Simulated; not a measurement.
Relaxed structure of HF on the (001) surface of WS2, one molecule per 34.5 Å² (the molecule's atoms stand last):

```xyz
14
Lattice="6.3144 0.0000 0.0000 -3.1572 5.4684 0.0000 0.0000 0.0000 21.5393" Properties=species:S:1:pos:R:3 pbc="T T T"
S     3.1572    1.8228    8.0000
S     1.5786    4.5570    8.0000
S     0.0000    1.8228    8.0000
S    -1.5786    4.5570    8.0000
W     1.5783    0.9150    9.5774
W     0.0041    3.6432    9.5756
W     4.7362    0.9112    9.5785
W     3.1540    3.6441    9.5774
S     3.1580    1.8224   11.1569
S     1.5775    4.5566   11.1560
S    -0.0002    1.8240   11.1560
S    -1.5748    4.5548   11.1445
F     6.5879   -0.1623   13.9489
H     7.2205   -0.5200   13.3529
```

Computed with an electronic-structure code, DFT PBE+D3(BJ), scalar-relativistic, plane waves, PAW. Settings: cutoff 420 eV, Γ-centred mesh 3×3×1 on the computed 14-atom cell, Gaussian smearing of 0.05 eV; no spin polarisation. The cell repeats along c with a dipole correction in the vacuum.

The slab and the molecular layer are also computed alone at these places.

(1) How does the adsorption energy per molecule split into interaction and deformation?

(2) How much charge moves across the plane at z = 12.25 Å, midway between slab and molecule?

(3) How does the density difference (whole less rigid parts, positive where electrons gather), summed over the plane, run along c?

Answers

(1) E_ads = -0.151 eV: interaction of the rigid parts -0.160 eV, deformation of the slab +0.004 eV, deformation of the molecule with its lateral interactions +0.005 eV.

(2) No net charge (under 0.01 e); half the integral of |Δρ| is 0.10 e.

(3)
```
z (Å)  Δρ (e/Å)
 6.13     0.000
 6.28     0.000
 6.43     0.000
 6.58     0.000
 6.73     0.000
 6.88     0.000
 7.03     0.000
 7.18     0.000
 7.33     0.000
 7.48     0.000
 7.63     0.000
 7.78     0.000
 7.93     0.000
 8.08     0.000
 8.23     0.000
 8.38     0.000
 8.53     0.000
 8.68     0.000
 8.83     0.000
 8.97     0.000
 9.12     0.000
 9.27     0.001
 9.42     0.001
 9.57     0.001
 9.72     0.001
 9.87     0.000
10.02    -0.002
10.17    -0.003
10.32    -0.003
10.47    -0.002
10.62     0.000
10.77     0.002
10.92     0.004
11.07     0.002
11.22    -0.004
11.37    -0.010
11.52    -0.014
11.67    -0.014
11.82    -0.012
11.97    -0.008
12.12    -0.002
12.27     0.003
12.41     0.007
12.56     0.009
12.71     0.009
12.86     0.007
13.01     0.003
13.16    -0.002
13.31    -0.006
13.46    -0.004
13.61     0.005
13.76     0.009
13.91     0.001
14.06    -0.004
14.21     0.000
14.36     0.004
14.51     0.005
14.66     0.004
14.81     0.003
14.96     0.003
15.11     0.002
15.26     0.001
15.41     0.001
15.56     0.001
15.71     0.000
15.86     0.000
16.00     0.000
16.15     0.000
16.30     0.000
```

The reference crystal is a form of WS2, which isn't its usual structure.

Wall-clock times, where recorded: PBE+D3(BJ) single point (3 runs, 2 to 14 atoms), 2 to 11 s each on 2 threads; PBE+D3(BJ) cell relaxation (3 atoms), 29 s on one thread; PBE+D3(BJ) relaxation (5 runs, 2 to 14 atoms), 19 s to 2.8 min each on 1 to 2 threads. They ran on various AMD EPYC, Arm Neoverse and Intel Xeon processors (where recorded). Launch command of the longest: `dft run input.yaml --threads 2 --pin off --max-ram 6144MiB --backend cpu --events-out ev --progress --plain --runs-dir out`. The times give a sense of scale, and aren't a controlled comparison. Some hosts were shared with other jobs. The program was a development build.
